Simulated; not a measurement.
Crystal: TlBi2.

```
Bi Tl
1.0
     5.70866    0.00000    0.00000
    -2.85433    4.94385    0.00000
     0.00000    0.00000    3.39376
Bi Tl
2 1
Direct
  0.33333 0.66667 0.50000
  0.66667 0.33333 0.50000
  0.00000 0.00000 0.00000
```

The cell is a database's computed one.

Base run:

- Program: an electronic-structure code
- Functional: revPBE
- Potentials or basis: built-in PAW
- Cutoff: 420 eV (not typed: the program's choice for these potentials)
- k mesh: 6 × 6 × 8
- Occupations: fermi-dirac, width 0.05 eV
- Spin: no spin polarisation

Its results: band gap on the k mesh none (metal or under the smearing width); pressure 1.9 GPa.

Problem. After a change of settings the same cell gave: band gap on the k mesh none (metal or under the smearing width); pressure 4.4 GPa. Which change was it?
A. functional from revPBE to BLYP
B. functional from revPBE to RPBE
C. functional from revPBE to PBE
D. functional from revPBE to PBE; occupations from fermi-dirac, width 0.05 eV to gaussian, width 0.011 eV

Solution. A.

Caveats: spin-orbit coupling is left out, which moves the levels of the heavy elements; the PAW data sets come from PBE, with cores solved anew for the run's functional, which leaves a small shift of forces and pressure.

Wall-clock times with 3 atoms in the input: PBE single point, 5.9 s; RPBE band structure, 15 s; BLYP band structure, 15 s; PBE band structure, 15 s; revPBE band structure, 20 s. They ran on one thread of Intel Xeon at 2.3 GHz. The times give a sense of scale, and aren't a controlled comparison. The hosts were shared, and the program was a development build.
